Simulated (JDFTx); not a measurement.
**TlI under changes of volume**

One of the cells (36.991 Å³/atom); the others are scaled copies at fixed shape and fractional positions:

```xyz
2
Lattice="4.1980 0.0000 0.0000 0.0000 4.1980 0.0000 0.0000 0.0000 4.1980" Properties=species:S:1:pos:R:3 pbc="T T T"
Tl    0.0000    0.0000    0.0000
I     2.0990    2.0990    2.0990
```

* Program: JDFTx 1.7.0 (patched build)
* Functional: PBE
* Potentials or basis: PseudoDojo-SR-PBE-0.4.1-standard (Tl) + PseudoDojo-SR-PBE-0.5-standard (I) with smoothed tails
* Cutoff: 952 eV
* Density cutoff: 7619 eV
* k mesh: 6 × 6 × 6
* Occupations: fermi-dirac, width 0.05 eV
* Spin: no spin polarisation

```csv
volume (Å³/atom),energy over the lowest point (meV/atom),pressure (GPa),gap on the mesh (eV)
34.772,34.49,2.8,1.38
35.511,23.10,2.2,1.47
36.251,14.32,1.6,1.55
36.991,7.85,1.2,1.62
37.731,?,?,?
38.471,0.91,0.4,1.75
39.211,0.00,0.0,1.81
```

What does the run at 37.731 Å³/atom give?

Energy over the lowest point 3.46 meV/atom; pressure 0.7 GPa; gap on the mesh 1.69 eV.

Worked out: A Birch-Murnaghan fit of order 3 (a polynomial in V^(-2/3)) to the other rows has its minimum at 39.29 Å³/atom, just outside them, with B0 = V·E''(V) = 16.6 GPa and B' = 5.2. It gives 3.46 meV/atom at 37.731 Å³/atom, against the run's 3.46, and -dE/dV = 0.7 GPa, against 0.7. A parabola through the other rows of the gap, of slope 3.31 eV per unit of ln V there, gives 1.69 eV, against the run's 1.69.

Energies are extrapolated to zero smearing.

Caveats: spin-orbit coupling is left out, which as a rule narrows the gap of such compounds by several tenths of an eV.

A mesh can miss the band edges.

Cost: 7 timed runs behind this (PBE equation of state; inputs of 2 atoms) took 51 to 62 s of wall time each (median 53 s), on one thread of Intel Xeon 6975P-C (Granite Rapids). Launch command: `jdftx -c 1 -i TlI.in -o TlI.out`. The hosts were shared with other jobs.
